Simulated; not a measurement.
CdSe with Bi replacing Cd: gradients before and after relaxing the atoms

Start: a supercell of CdSe (wurtzite type, P6_3mc) built from a COD entry (the entry's cell lengths or inner coordinates differ somewhat from later room-temperature determinations), with all atoms left at the host's positions.

Space group P3m1 (No. 156); a = 8.6000, c = 14.0400 Å, γ = 120.00°.

| site | Wyckoff | site symmetry | x | y | z |
| --- | --- | --- | --- | --- | --- |
| Bi | 1a | 3m. | 0.0000 | 0.0000 | 0.0000 |
| Cd2 | 1a | 3m. | 0.0000 | 0.0000 | 0.5000 |
| Cd3 | 3d | .m. | 0.0000 | 0.5000 | 0.0000 |
| Cd4 | 3d | .m. | 0.0000 | 0.5000 | 0.5000 |
| Cd9 | 3d | .m. | 0.1667 | 0.8333 | 0.2500 |
| Cd10 | 3d | .m. | 0.1667 | 0.8333 | 0.7500 |
| Cd15 | 1c | 3m. | 0.6667 | 0.3333 | 0.2500 |
| Cd16 | 1c | 3m. | 0.6667 | 0.3333 | 0.7500 |
| Se17 | 1a | 3m. | 0.0000 | 0.0000 | 0.1925 |
| Se18 | 1a | 3m. | 0.0000 | 0.0000 | 0.6925 |
| Se19 | 3d | .m. | 0.0000 | 0.5000 | 0.1925 |
| Se20 | 3d | .m. | 0.0000 | 0.5000 | 0.6925 |
| Se25 | 3d | .m. | 0.1667 | 0.8333 | 0.4425 |
| Se26 | 3d | .m. | 0.1667 | 0.8333 | 0.9425 |
| Se31 | 1c | 3m. | 0.6667 | 0.3333 | 0.4425 |
| Se32 | 1c | 3m. | 0.6667 | 0.3333 | 0.9425 |

One atom of each set is listed.

All values are calculated (DFT, PBE, plane waves and PAW, scalar-relativistic, 420 eV cutoff, Γ-centred 3×3×2 k-points, Fermi–Dirac smearing 0.01 eV, cell charge +1), not measured.

The largest force at the start is 1.8 eV/Å. Relaxing the ions at fixed cell moves them by 0.195 Å at most (atom 28, Se) and 0.086 Å rms.

```tsv
site	moved (Å)	first shell before	first shell after	V_zz before (10²¹ V/m²)	η before
Bi	0.003	4 Se at 2.61–2.70 Å	4 Se at 2.80–2.81 Å	7.14	0.00
Cd2	0.040	4 Se at 2.61–2.70 Å	4 Se at 2.62–2.65 Å	3.83	0.00
Cd3	0.111	4 Se at 2.61–2.70 Å	4 Se at 2.60–2.64 Å	-1.95	0.42
Cd4	0.019	4 Se at 2.61–2.70 Å	4 Se at 2.62–2.63 Å	3.54	0.04
Cd9	0.105	4 Se at 2.61–2.70 Å	4 Se at 2.61–2.65 Å	2.02	0.92
Cd10	0.083	4 Se at 2.61–2.70 Å	4 Se at 2.60–2.67 Å	5.64	0.01
Cd15	0.080	4 Se at 2.61–2.70 Å	4 Se at 2.60–2.63 Å	2.15	0.00
Se17	0.106	3 Cd at 2.61 Å, 1 Bi at 2.70 Å	3 Cd at 2.65 Å, 1 Bi at 2.81 Å	6.46	0.00
Se19	0.011	4 Cd at 2.61–2.70 Å	4 Cd at 2.60–2.63 Å	1.08	0.68
Se25	0.003	4 Cd at 2.61–2.70 Å	4 Cd at 2.61–2.62 Å	0.75	0.31
Se26	0.195	3 Cd at 2.61–2.70 Å, 1 Bi at 2.61 Å	3 Cd at 2.64–2.67 Å, 1 Bi at 2.80 Å	6.04	0.72
Se31	0.019	4 Cd at 2.61–2.70 Å	4 Cd at 2.60–2.62 Å	-0.32	0.00
Se32	0.051	4 Cd at 2.61–2.70 Å	4 Cd at 2.61–2.64 Å	-4.32	0.00
```

Task: How do the gradients change?

Result: 

```csv
site,V_zz after,η after,change of V_zz
Bi,2.65,0.00,-4.49
Cd2,0.92,0.00,-2.91
Cd3,4.03,0.51,–
Cd4,0.85,0.26,-2.69
Cd9,2.83,0.55,–
Cd10,4.52,0.22,-1.12
Cd15,-1.56,0.00,-3.71
Se17,7.14,0.00,+0.68
Se19,2.33,0.16,–
Se25,1.55,0.06,+0.80
Se26,5.74,0.20,-0.30
Se31,0.64,0.00,+0.96
Se32,-0.31,0.00,+4.01
```

The largest change of V_zz along a kept axis is on Bi, from 7.14 to 2.65. In per cent, |V_zz| changes by -63 on Bi, -76 to -20 on Cd, -93 to +107 on Se (all sites that start above 0.5, bar those whose gradient vanishes or changes sign or whose main axis turns by over 40°). Where |V_zz| stays above 0.1 and the axes keep their order, η moves most on Se26, from 0.72 to 0.20. On Se25 V_xx and V_yy change places (or their axes turn by over 50°), so the two values of η hide a larger change. V_zz changes sign on Cd15 (same axis), Se31 (same axis). On Cd9, Cd3, Se19 the largest principal value lies along another axis in the second run, so the two V_zz can't be compared directly. The table leaves out 3 of the 16 sites, with |V_zz| up to 3.80; their tensors move by 2.43 at most along any direction. The statements above cover all sites. The host's own positions weren't relaxed first, so part of the change far from the defect can be the host's relaxation.

The defect repeats with the cell of 32 atoms, so it feels its images: sites between two images don't show the values beside a lone defect, and zeros or small values of η there can come from the images' arrangement. Cd and Se carry a gradient in the pure host already, so the values there aren't the defect's effect alone. A uniform background compensates the cell's charge. Spin–orbit coupling is left out, which by the program's warning shifts gradients at and beside heavy atoms such as Bi by some per cent, and by up to a factor of two.
Before: With a gap of 0.7 eV on this mesh, small gradients can still move by 0.1 × 10²¹ V/m² or more as the k-mesh gets denser. The neighbours have not yet relaxed around the defect (largest force 1.8 eV/Å), and relaxing can change the values around it severalfold.
After: The relaxation keeps the site symmetry 3m of the start, so the impurity can move only along its axis; a start off the site could end lower. With a gap of 0.8 eV on this mesh, small gradients can still move by 0.1 × 10²¹ V/m² or more as the k-mesh gets denser.

Of two timed runs behind this (inputs of 32 atoms), the shorter needed 1.8 min of wall time and the longer 4.9 min, on 4 threads of Arm Neoverse V2. Launch command: `dft run input.yaml --threads 4 --pin off --max-ram 8192MiB --backend cpu --events-out ev --progress --plain --runs-dir out`. The machines were shared with other jobs. The program was a development build.
